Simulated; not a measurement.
**Two structures of InSb under several functionals**

Plane-wave DFT with scalar-relativistic PAW potentials (420 eV, r2SCAN 500 eV). Each structure was relaxed within its symmetry at each level.
A. P6_3mc, 4 atoms in the computed cell, a = 4.597 Å, c = 7.567 Å; sites (symmetry × multiplicity) In 3m. × 2, Sb 3m. × 2
B. F-43m, 2 atoms in the computed cell, a = 6.519 Å; sites (symmetry × multiplicity) In -43m × 4, Sb -43m × 4
(cells at PBEsol)

Does the choice of functional change which is lower?

| level | E(B) − E(A) (meV/atom) | V(A) (Å³/atom) | V(B) (Å³/atom) |
| --- | --- | --- | --- |
| PBEsol | -10.1 | 34.62 | 34.63 |
| r2SCAN | -10.0 | 35.22 | 35.21 |
| PBE | -10.8 | 36.51 | 36.48 |

No: at every level B is lower; the difference varies by 0.8 meV/atom between levels.

Run times: 6 timed runs behind this (inputs of 2 to 4 atoms) needed 21 s to 4.7 min of wall time each (median 66 s), on 1 to 4 threads of various Arm Neoverse and Intel Xeon processors. The hosts were shared, and the program was a development build.
